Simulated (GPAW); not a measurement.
The system is YB2.

```
Y B
1.0
     3.30420    0.00000    0.00000
    -1.65210    2.86152    0.00000
     0.00000    0.00000    3.84650
Y B
1 2
Direct
  0.00000 0.00000 0.00000
  0.66667 0.33333 0.50000
  0.33333 0.66667 0.50000
```

Program: GPAW 26.7.0. Alike in all runs: task single point; no spin polarisation; cell as given; k mesh 9 × 9 × 7; cutoff (eV) 800.

Task: Order these runs on this cell by their pressure, lowest first.
A. level LDA; potentials or basis the program's PAW data sets (release 1.2.1) made for this functional, pw; smearing gaussian 0.1 eV
B. level PBE; potentials or basis GPAW PAW data sets (gpaw-data 1.2.1), pw; smearing gaussian 0.05 eV
C. level PBEsol+U; potentials or basis PAW data sets generated in the run's folder for this functional, pw; U Y d U = 4 eV; smearing fermi-dirac 0.1 eV

Result: A (-8.4 GPa), B (-0.9 GPa), C (4.7 GPa).

Caveats: U without spin polarisation on a metal has little footing (some runs); the U is typed as a test and isn't derived for this compound (some runs).

Wall-clock times with 3 atoms in the input: LDA single point, 18 s; PBE single point, 19 s; PBEsol+U single point, 23 s. They ran on one thread of Intel Xeon 6975P-C (Granite Rapids). The times give a sense of scale, and aren't a controlled comparison. The hosts were shared, so the times are rough.
